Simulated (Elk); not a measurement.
# HgTe (Coloradoite) (F-43m) in Elk: equation of state, part 2 of 2

Elk 11.2.3 (patched build). Earlier steps stand in the parts before.

### Step 7. Equation of state, PBEsol, 35.21 Å³/atom (volume scaled by 1.06)

Contents of elk.in:

```
tasks
  0

xctype
  22

rgkmax
  10.0

gmaxvr
  20.0

lmaxapw
  10

lmaxo
  8

nrmtscf
  1.5

nxlo
  2

lorbcnd
  .true.

nempty
  8

epspot
  1e-06

epsengy
  1e-05

maxscl
  120

stype
  3

swidth
  0.001837466

tforce
  .true.

sppath
  './'

avec
  0.00000000000 6.19366320048 6.19366320048
  6.19366320048 0.00000000000 6.19366320048
  6.19366320048 6.19366320048 0.00000000000

atoms
  2
  'Hg.in'
  1
  0.0000000000 0.0000000000 0.0000000000   0.000 0.000 0.000
  'Te.in'
  1
  0.7500000000 0.7500000000 0.7500000000   0.000 0.000 0.000

ngridk
  7 7 7
```

Contents of Hg.in:

```
 'Hg'                                       : spsymb
 'mercury'                                  : spname
  -80.0000                                  : spzn
   365653.2015                              : spmass
  0.223607E-06    2.5600    36.5968    700    : rminsp, rmt, rmaxsp, nrmt
  22                                        : nstsp
   1   0   1   2.00000  T                   : nsp, lsp, ksp, occsp, spcore
   2   0   1   2.00000  T
   2   1   1   2.00000  T
   2   1   2   4.00000  T
   3   0   1   2.00000  T
   3   1   1   2.00000  T
   3   1   2   4.00000  T
   3   2   2   4.00000  T
   3   2   3   6.00000  T
   4   0   1   2.00000  T
   4   1   1   2.00000  T
   4   1   2   4.00000  T
   4   2   2   4.00000  T
   4   2   3   6.00000  T
   4   3   3   6.00000  T
   4   3   4   8.00000  T
   5   0   1   2.00000  T
   5   1   1   2.00000  F
   5   1   2   4.00000  F
   5   2   2   4.00000  F
   5   2   3   6.00000  F
   6   0   1   2.00000  F
   1                                        : apword
    0.1500   0  F                           : apwe0, apwdm, apwve
   0                                        : nlx
   5                                        : nlorb
   0   2                                    : lorbl, lorbord
    0.1500   0  F                           : lorbe0, lorbdm, lorbve
    0.1500   1  F
   1   2                                    : lorbl, lorbord
    0.1500   0  F                           : lorbe0, lorbdm, lorbve
    0.1500   1  F
   2   2                                    : lorbl, lorbord
    0.1500   0  F                           : lorbe0, lorbdm, lorbve
    0.1500   1  F
   1   2                                    : lorbl, lorbord
    0.1500   0  F                           : lorbe0, lorbdm, lorbve
   -2.2710   0  T
   2   2                                    : lorbl, lorbord
    0.1500   0  F                           : lorbe0, lorbdm, lorbve
   -0.3442   0  T
```

Contents of Te.in:

```
 'Te'                                       : spsymb
 'tellurium'                                : spname
  -52.0000                                  : spzn
   232600.5708                              : spmass
  0.277350E-06    2.3700    40.9670    600    : rminsp, rmt, rmaxsp, nrmt
  17                                        : nstsp
   1   0   1   2.00000  T                   : nsp, lsp, ksp, occsp, spcore
   2   0   1   2.00000  T
   2   1   1   2.00000  T
   2   1   2   4.00000  T
   3   0   1   2.00000  T
   3   1   1   2.00000  T
   3   1   2   4.00000  T
   3   2   2   4.00000  T
   3   2   3   6.00000  T
   4   0   1   2.00000  T
   4   1   1   2.00000  T
   4   1   2   4.00000  T
   4   2   2   4.00000  F
   4   2   3   6.00000  F
   5   0   1   2.00000  F
   5   1   1   2.00000  F
   5   1   2   2.00000  F
   1                                        : apword
    0.1500   0  F                           : apwe0, apwdm, apwve
   0                                        : nlx
   5                                        : nlorb
   0   2                                    : lorbl, lorbord
    0.1500   0  F                           : lorbe0, lorbdm, lorbve
    0.1500   1  F
   1   2                                    : lorbl, lorbord
    0.1500   0  F                           : lorbe0, lorbdm, lorbve
    0.1500   1  F
   2   2                                    : lorbl, lorbord
    0.1500   0  F                           : lorbe0, lorbdm, lorbve
    0.1500   1  F
   2   2                                    : lorbl, lorbord
    0.1500   0  F                           : lorbe0, lorbdm, lorbve
   -1.5022   0  T
   0   2                                    : lorbl, lorbord
    0.1500   0  F                           : lorbe0, lorbdm, lorbve
   -0.5594   0  T
```

Potentials or basis: APW+lo converged.

Command:

```sh
$ OMP_NUM_THREADS=2 elk
```

INFO.OUT:

```text
┌─────────────────────────┐
│ Elk code version 11.2.3 │
└─────────────────────────┘

All units are atomic (Hartree, Bohr, etc.)

┌─────────────────────────────────────────────────┐
│ Ground-state run starting from atomic densities │
└─────────────────────────────────────────────────┘

Lattice vectors :
   0.000000000       6.193663200       6.193663200
   6.193663200       0.000000000       6.193663200
   6.193663200       6.193663200       0.000000000

Reciprocal lattice vectors :
 -0.5072269111      0.5072269111      0.5072269111
  0.5072269111     -0.5072269111      0.5072269111
  0.5072269111      0.5072269111     -0.5072269111

Unit cell volume      :    475.1959738
Brillouin zone volume :   0.5219956126

Muffin-tin inner radius fraction :   0.1000000000E-01

Nuclei treated as point charges

Species : 1 (Hg)
 parameters loaded from : Hg.in
 name : mercury
 nuclear charge    :   -80.00000000
 electronic charge :    80.00000000
 atomic mass :    365653.2015
 muffin-tin radius :    2.560000000
 number of radial points in muffin-tin :   1049
 inner part over the whole radius :   0.9953850989E-02
 number on inner part of muffin-tin    :    759
 approximate nuclear radius :   0.1038385165E-03
 number of mesh points to nuclear radius :    413
 atomic positions (lattice), magnetic fields (Cartesian) :
  1 :   0.00000000  0.00000000  0.00000000    0.00000000  0.00000000  0.00000000

Species : 2 (Te)
 parameters loaded from : Te.in
 name : tellurium
 nuclear charge    :   -52.00000000
 electronic charge :    52.00000000
 atomic mass :    232600.5708
 muffin-tin radius :    2.370000000
 number of radial points in muffin-tin :    897
 inner part over the whole radius :   0.9840002498E-02
 number on inner part of muffin-tin    :    644
 approximate nuclear radius :   0.8944870508E-04
 number of mesh points to nuclear radius :    339
 atomic positions (lattice), magnetic fields (Cartesian) :
  1 :   0.75000000  0.75000000  0.75000000    0.00000000  0.00000000  0.00000000

Total number of atoms per unit cell :    2
Total muffin-tin volume :    126.0376353
[... 143 lines left out ...]
  species : 1 (Hg)
   atom 1                    :    78.20316744     (  0.2902341331E-03)
  species : 2 (Te)
   atom 1                    :    49.31717390     (  0.1477849965E-02)
 total in muffin-tins        :    127.5203413
 total calculated charge     :    131.9983101
 total charge                :    132.0000000
 error                       :   0.1689946762E-02

RMS change in Kohn-Sham potential (target) :   0.1434714992     (  0.1000000000E-05)
Absolute change in total energy (target)   :   0.4460825355     (  0.1000000000E-04)

[... 13 loops left out; their totals and residuals stand in TOTENERGY.OUT and RMSDVS.OUT ...]

┌──────────────────┐
│ Loop number : 16 │
└──────────────────┘

Energies :
 Fermi                       :     0.15218275555640
 sum of occupied eigenvalues :     -16248.037466103
 electron kinetic            :      29865.498297270
 core electron kinetic       :      29490.868433501
 Coulomb                     :     -55774.443562697
 Coulomb potential           :     -45400.537732695
 nuclear-nuclear             :     -1954.1218995252
 electron-nuclear            :     -62268.466308589
 Madelung                    :     -33074.174696350
 xc potential                :     -712.99803067759
 exchange                    :     -532.86880747337
 correlation                 :     -8.6796162470238
 electron entropic           :    -0.27558390770047E-04
 total energy                :     -26450.493716706
[... 9 lines left out ...]
Charges :
 core                        :    98.00000000
 valence                     :    34.00000000
 interstitial                :    4.387304854
 muffin-tins (core leakage)
  species : 1 (Hg)
   atom 1                    :    78.37710806     (  0.2748551059E-03)
  species : 2 (Te)
   atom 1                    :    49.23558709     (  0.1447454030E-02)
 total in muffin-tins        :    127.6126951
 total calculated charge     :    131.9983412
 total charge                :    132.0000000
 error                       :   0.1658765166E-02

RMS change in Kohn-Sham potential (target) :   0.2981055480E-07 (  0.1000000000E-05)
Absolute change in total energy (target)   :   0.6869315257E-05 (  0.1000000000E-04)

Convergence targets achieved

┌──────────────────┐
│ Loop number : 17 │
└──────────────────┘

Energies :
 Fermi                       :     0.15218277702701
 sum of occupied eigenvalues :     -16248.037464229
 electron kinetic            :      29865.498298852
 core electron kinetic       :      29490.868434813
 Coulomb                     :     -55774.443563967
 Coulomb potential           :     -45400.537733635
 nuclear-nuclear             :     -1954.1218995252
 electron-nuclear            :     -62268.466310095
 Madelung                    :     -33074.174697150
 xc potential                :     -712.99802944551
 exchange                    :     -532.86880749089
 correlation                 :     -8.6796162473377
 electron entropic           :    -0.27558390359008E-04
 total energy                :     -26450.493716412
[... 9 lines left out ...]
Charges :
 core                        :    98.00000000
 valence                     :    34.00000000
 interstitial                :    4.387304892
 muffin-tins (core leakage)
  species : 1 (Hg)
   atom 1                    :    78.37710805     (  0.2748551078E-03)
  species : 2 (Te)
   atom 1                    :    49.23558706     (  0.1447454025E-02)
 total in muffin-tins        :    127.6126951
 total calculated charge     :    131.9983412
 total charge                :    132.0000000
 error                       :   0.1658765161E-02

┌──────────────────────────────┐
│ Self-consistent loop stopped │
└──────────────────────────────┘

Warning : core states of species 1 leak from the muffin-tin :   0.2748551078E-03

Warning : core states of species 2 leak from the muffin-tin :   0.1447454025E-02

Wrote STATE.OUT

Warning : forces can be off the total's slope at a low rgkmax or by a GGA

Forces :
 species :    1 (Hg)
  atom :    1
   Hellmann-Feynman          :     0.00000000    0.00000000    0.00000000
   IBS                       :    -0.00000000    0.00000000   -0.00000000
   total force               :     0.00000000    0.00000000   -0.00000000
   total magnitude           :     0.00000000
 species :    2 (Te)
  atom :    1
   Hellmann-Feynman          :     0.00000000    0.00000000   -0.00000000
   IBS                       :    -0.00000000   -0.00000000    0.00000000
   total force               :    -0.00000000   -0.00000000    0.00000000
   total magnitude           :     0.00000000
```

EQATOMS.OUT:

```text
Species :    1 (Hg)
 atom    1 is equivalent to atom(s)
   1

Species :    2 (Te)
 atom    1 is equivalent to atom(s)
   1
```

It took 2.4 min on 2 threads of Arm Neoverse V1, shared host; peak memory 0.28 GiB.

What came out:

| Quantity | Value |
| --- | --- |
| Free energy | -719754.6009 eV |
| Band gap on the k mesh | none (metal or under the smearing width) |
| Density of states at the Fermi level | 0.09 states/eV per cell |

Caveat: some core charge leaks from the spheres.

### Step 8. Equation of state, PBEsol

Potentials or basis: APW+lo converged.

This step only gathers the single runs of the series.

What came out:

```yaml
Equilibrium_volume: 34.54 Å³/atom
Bulk_modulus: 42 GPa
Pressure_derivative_of_the_bulk_modulus: 5.1
```

Energy against volume, from the lowest point:
| volume (Å³/atom) | energy (meV/atom) |
| --- | --- |
| 31.223 | 51.20 |
| 31.887 | 31.35 |
| 32.551 | 16.83 |
| 33.215 | 7.14 |
| 33.880 | 1.63 |
| 34.544 | 0.00 |
| 35.208 | 1.61 |

Spin-orbit coupling is left out, which matters for the levels of Hg, Te.

### Step 9. How close it comes

Step 8. A measured bulk modulus of HgTe is 43 GPa (a printed reference work, monograph); the calculated 42 GPa misses it by -2.3 %. The fit is for a static lattice scaled at fixed shape and fixed fractional positions.
